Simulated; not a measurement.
Crystal: CuPt.

```
Pt Cu
1.0
     1.36230    0.78652    4.24445
    -1.36230    0.78652    4.24445
     0.00000   -1.57305    4.24445
Pt Cu
1 1
Direct
  0.50000 0.50000 0.50000
  0.00000 0.00000 0.00000
```

The cell comes from a database or a generator and needn't be the stable form of this composition.

- Program: an electronic-structure code
- Task: relaxation of cell and atoms
- Functional: RPBE
- Dispersion: D3(BJ)
- Potentials or basis: built-in PAW
- Cutoff: 420 eV (not typed: the program's choice for these potentials)
- k mesh: 11 × 11 × 11
- Occupations: fermi-dirac, width 0.05 eV
- Spin: no spin polarisation

At the start: volume 13.64 Å³/atom.

Where does the relaxation end?

It ends after 8 steps and the volume is 11.94 Å³/atom (-12.5 %); space group R-3m (No. 166, to 0.05 Å).

The path:
```
step  energy change (eV)  largest force (eV/Å)  volume (Å³)
   1              0.0000                0.0000        27.29
   2             -0.3963                0.0000        23.79
   3             -0.4005                0.0000        23.92
   4             -0.4006                0.0000        23.87
   5             -0.4006                0.0000        23.88
   6             -0.3966                0.0000        23.88
   7             -0.3966                0.0000        23.89
   8             -0.3966                0.0000        23.89
```

Final structure:
```yaml
crystal:
  lattice:
    - [1.30337, 0.75250, 4.05882]
    - [-1.30337, 0.75250, 4.05882]
    - [0.00000, -1.50500, 4.05882]
  atoms:
    - { symbol: Pt, position: [0.50000, 0.50000, 0.50000] }
    - { symbol: Cu, position: [0.00000, 0.00000, 0.00000] }
```

Caveat: the plane-wave basis is chosen anew once the cell has moved, so the energies of steps on either side of that aren't comparable; pairwise dispersion overbinds metals, which lowers pressure and volume; the PAW data sets come from PBE, with cores solved anew for the run's functional, which leaves a small shift of forces and pressure.

Timing: the RPBE+D3(BJ) cell relaxation behind this (2 atoms in its input) took 63 s (wall time) on 2 threads of Intel Xeon at 2.5 GHz (Skylake/Cascade Lake), with a peak memory of 0.43 GiB. Launch command: `dft run input.yaml --threads 2 --pin off --max-ram 5632MiB --backend cpu --events-out ev --progress --plain --runs-dir out`. The host was shared, so the time is rough. The program was a development build.
